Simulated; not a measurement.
Write the native input for the program that does the following.

| Property | Result |
| --- | --- |
| Task | band structure |
| Functional | PBEsol |
| Potentials or basis | built-in PAW |
| Cutoff | 420 eV (not typed: the program's choice for these potentials) |
| k mesh | 10 × 10 × 5 |
| Occupations | fermi-dirac, width 0.05 eV |
| Spin | no spin polarisation |
| Path | [["G", "Y", "F", "L", "I"], ["I1", "Z", "F1"], ["Y", "X1"], ["X", "G", "N"], ["M", "G"]] |
| Points for each segment of the path | 14 |

Crystal: CuO.

```xyz
4
Lattice="2.3446 -1.7134 0.0000 2.3446 1.7134 0.0000 -0.8605 0.0000 5.0594" Properties=species:S:1:pos:R:3 pbc="T T T"
Cu    1.1723    0.8457    0.0000
Cu    0.7420   -0.8457    2.5297
O     2.0724   -0.2841    1.2836
O     1.6421    0.2841    3.8133
```

These files were run (other wordings do the same):

input.yaml

```yaml
crystal:
  lattice:
    - [2.34464976, -1.71339982, 0.0]
    - [2.34464976, 1.71339982, 0.0]
    - [-0.86054991, 0.0, 5.05943948]
  atoms:
    - { symbol: Cu, position: [0.0032, 0.4968, 0.0] }
    - { symbol: Cu, position: [0.4968, 0.0032, 0.5] }
    - { symbol: O, position: [0.5714, 0.4056, 0.2537] }
    - { symbol: O, position: [0.4056, 0.5714, 0.7537] }
hamiltonian:
  xc: pbesol
  pseudopotentials: { kind: paw }
kpoints:
  mp_grid: { grid: [10, 10, 5] }
  band_path:
    path:
      - [[0.0, 0.0, 0.0], [-0.5, -0.5, 0.0], [-0.5249461988, -0.5249461988, 0.3256423996], [-0.5, -0.5, 0.5], [-0.6336779992, -0.3663220008, 0.5]]
      - [[-0.3663220008, 0.3663220008, 0.5], [0.0, 0.0, 0.5], [-0.4750538012, -0.4750538012, 0.6743576004]]
      - [[-0.5, -0.5, 0.0], [-0.612631459, -0.387368541, 0.0]]
      - [[-0.387368541, 0.387368541, 0.0], [0.0, 0.0, 0.0], [-0.5, 0.0, 0.0]]
      - [[-0.5, 0.0, 0.5], [0.0, 0.0, 0.0]]
    npoints: 14
scf:
  occupations: { method: fermi_dirac, width: 0.05 }
  n_extra_bands: 10
output:
  forces: true
  stress: true
  eigenvalues: true
  fatbands: false
```

Potentials or basis: built-in PAW.

The run is started by

```console
$ dft run input.yaml --threads 2 --pin off --max-ram 5632MiB --backend cpu --events-out ev --progress --plain --runs-dir out
```

Results of the run:

- Pressure: -2.7 GPa
- Largest force: 0.757 eV/Å
- Band gap on the k mesh: none (metal or under the smearing width)

Caveat: the pressure holds a Pulay correction of +0.8 GPa for the finite cutoff; the run has no spin polarisation; semilocal functionals often make such compounds metallic where correlation or magnetic order opens a gap, which also shifts bond lengths; the PAW data sets come from PBE, with cores solved anew for the run's functional, which leaves a small shift of forces and pressure.

It took 16 s on 2 threads of Arm Neoverse V1, with other jobs on the host, peak memory 0.4 GiB.
